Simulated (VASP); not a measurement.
**LaSi2Ru3 under changes of volume**

One of the cells (17.291 Å³/atom); the others are scaled copies at fixed shape and fractional positions:

```
La Ru Si
1.0
     5.83768    0.00000    0.00000
    -2.91884    5.05557    0.00000
     0.00000    0.00000    3.51539
La Ru Si
1 3 2
Direct
  0.00000 0.00000 0.00000
  0.50000 0.00000 0.50000
  0.50000 0.50000 0.50000
  0.00000 0.50000 0.50000
  0.66667 0.33333 0.00000
  0.33333 0.66667 0.00000
```

The cell comes from a database or a generator and needn't be the stable form of this composition.

* Program: VASP 6.6.1
* Functional: PBE
* Potentials or basis: VASP PAW PBE potentials, release 64 (La, Ru_pv, Si)
* Cutoff: 520 eV
* k mesh: 6 × 6 × 8
* Occupations: fermi-dirac, width 0.05 eV
* Spin: no spin polarisation

```csv
volume (Å³/atom),energy over the lowest point (meV/atom),pressure (GPa)
15.935,29.83,11.4
16.274,10.48,7.0
16.613,0.00,3.0
17.291,?,?
17.631,13.14,-6.6
17.970,29.90,-9.2
```

Q: What does the run at 17.291 Å³/atom give?

A: Energy over the lowest point 2.11 meV/atom; pressure -3.8 GPa.

Worked out: A Birch-Murnaghan fit of order 3 (a polynomial in V^(-2/3)) to the other rows has its minimum at 16.90 Å³/atom with B0 = V·E''(V) = 171 GPa and B' = 4.4 at fixed shape and positions, which overstates the stiffness. It gives 2.09 meV/atom at 17.291 Å³/atom, against the run's 2.11, and -dE/dV = -3.7 GPa, against -3.8.

Energies are extrapolated to zero smearing.

Time and hardware: 6 timed runs behind this (PBE equation of state; inputs of 6 atoms) needed 2.4 to 3.1 min of wall time each (median 2.7 min), on one MPI rank of Intel Xeon Platinum 8488C (Sapphire Rapids). Launch command: `mpirun -np 1 vasp_std > vasp.out`. The hosts were shared with other jobs.
